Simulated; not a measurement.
**What DFT gives for KZnP**

```
CELL_PARAMETERS angstrom
2.07699 3.59746 0.00000
-2.07699 3.59746 0.00000
0.00000 0.00000 10.29864
ATOMIC_POSITIONS crystal
P 0.33330 0.33340 0.25000
P 0.66660 0.66670 0.75000
Zn 0.33330 0.33340 0.75000
Zn 0.66660 0.66670 0.25000
K 0.00000 0.00000 0.00000
K 0.00000 0.00000 0.50000
```

Level: r2SCAN, no spin polarisation; 500 eV; 7×7×3 Γ-centred mesh; fermi-dirac occupations (width 0.1 eV); the program, fixed geometry.

**Charges.** Bader charges in e: K +0.78, Zn +0.45, P -1.23. In the mean K gives up most and P takes most.
**Formation energy.** -0.58 eV an atom against the elements' usual phases (free molecules for gases, crystals otherwise, with no correction for O₂ or N₂), so it is bound against them; other compounds may still compete. Relaxing would lower it.
**Stress.** The pressure is -2.6 GPa (compression positive), so with the atoms held at these fractions the cell would first shrink. The principal stresses -3.3, -3.3, -1.1 GPa differ, so its shape would change too.
**Forces.** The forces vanish by the symmetry of the sites.
**Electronic structure.** The gap is 1.18 eV, direct at the points sampled.

Origin: a database entry at a rescaled volume.

Time and hardware: the run behind this (6 atoms in its input) needed 69 s of wall time on one thread (processor not recorded). The program was a development build.
